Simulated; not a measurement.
Crystal: TiAs.

```xyz
4
Lattice="3.6802 0.0000 0.0000 -1.8401 3.1871 0.0000 0.0000 0.0000 6.0237" Properties=species:S:1:pos:R:3 pbc="T T T"
As    0.0000    2.1248    1.5059
As    1.8401    1.0624    4.5178
Ti    0.0000    0.0000    0.0000
Ti    0.0000    0.0000    3.0118
```

The cell is a database's computed one.

Base run:

```yaml
Program: an electronic-structure code
Functional: PBE
Potentials_or_basis: all-electron LAPW, scalar-relativistic
Cutoff: 244 eV (chosen from the basis error)
Basis_error_allowed: 0.002 eV/atom
k_mesh: 8 × 8 × 5
Occupations: gaussian, width 0.05 eV
Spin: no spin polarisation
```

Its results: band gap on the k mesh none (metal or under the smearing width); pressure 1.1 GPa.

Task: The run is repeated on the same cell with these changes: functional from PBE to PBEsol; occupations from gaussian, width 0.05 eV to gaussian, width 0.02 eV. What comes out?

Result: Band gap on the k mesh none (metal or under the smearing width); pressure -3.6 GPa.

Wall times with 4 atoms in the input: PBEsol single point, 11 s; PBE single point, 11 s. They ran on 2 threads of Arm Neoverse V2. Each time covers all that its run computed. The hosts were shared, so the times are rough. The program was a development build.
